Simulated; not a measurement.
Epitaxial strain in CsHgBr3: moduli and critical thickness

Theory: DFT PBEsol, scalar-relativistic, plane waves, PAW. Run with 420 eV cutoff, 6×6×6 k-mesh, Gaussian smearing of 0.10 eV, no spin polarisation.

Reference structure (relaxed):

```xyz
5
Lattice="5.5339 0.0000 0.0000 0.0000 5.5339 0.0000 0.0000 0.0000 5.5339" Properties=species:S:1:pos:R:3 pbc="T T T"
Cs    0.0000    0.0000    0.0000
Hg    2.7670    2.7670    2.7670
Br    0.0000    2.7670    2.7670
Br    2.7670    0.0000    2.7670
Br    2.7670    2.7670    0.0000
```

The a-b plane is strained alike in both directions, as on a substrate, while c and the atoms relax within the symmetry that the strain leaves. Stress is positive in compression; energies are free energies at the smearing used, per atom. In a metal the modulus and the response of c depend on the k mesh and the smearing, and in simple metals such as Al they can be off by tens of per cent.

Spin–orbit coupling is left out, which can shift energies with elements as heavy as these.

```tsv
strain (%)	c (Å)	σ in plane (GPa)	ΔE (meV/atom)
-3.0	5.6829	1.84	10.59
-2.0	5.6335	1.11	4.43
-1.0	5.5822	0.51	1.04
+0.0	5.5339	-0.01	0.00
+1.0	5.4876	-0.48	1.05
+2.0	5.4488	-0.92	4.04
+3.0	5.4146	-1.32	8.83
```

Q: Get the biaxial modulus twice, from the stresses and from the energies of the innermost pair.

A: From stress: M = −Δσ/Δε = (0.51 − (-0.48)) / 0.020 = 50 GPa. Two in-plane directions each store σε/2, so the energy density is Mε²: M = (mean ΔE)/(V ε²) = 1.05 meV / (33.895 Å³ × 0.010²) × 0.16022 GPa Å³/meV = 49 GPa. The two agree.

Q: How well does Mε², with M from the stresses, predict the outermost points?

A: 9.4 meV predicted against 10.6 computed at -3.0 %; 9.4 meV predicted against 8.8 computed at +3.0 %. Compression costs more than stretching, the usual sign of bonds that stiffen as they shorten.

Q: How does c respond, and up to what thickness can a film with 1 % or 2 % misfit stay coherent on a thick substrate?

A: c answers with ε_c = −0.85 ε. In an isotropic solid that ratio is 2ν/(1 − ν), so ν = r/(2 + r) = 0.30. A film of thickness h stores Mε²h per area, 5.0 mJ/m² per nm at 1 %. The Matthews–Blakeslee balance for pure edge misfit dislocations, h = b/(8πf(1 + ν)) × (ln(h/b) + 1), with b taken as the in-plane vector a = 5.53 Å, solved by iteration, gives 5.6 nm at f = 1 % and 1.9 nm at 2 %. This is an isotropic estimate in which the moduli cancel; the real Burgers vector, glide system, anisotropy and slow kinetics can shift it by a factor of a few, mostly upward.

Symmetry holds off the tilts and polar distortions that many cubic perovskites undergo. Closed-shell ions balance this formula, so the missing gap can be the error of a semilocal functional.

Wall-clock times with 5 atoms in the input, where recorded: PBEsol single point, 6.3 s; PBEsol cell relaxation (6 runs), 46 to 58 s each. They ran on one thread of Arm Neoverse V1. Launch command: `dft run input.yaml --threads 1 --pin off --max-ram 2560MiB --backend cpu --events-out ev --progress --plain --runs-dir out`. The times give a sense of scale, and aren't a controlled comparison. The hosts were shared, and the program was a development build.
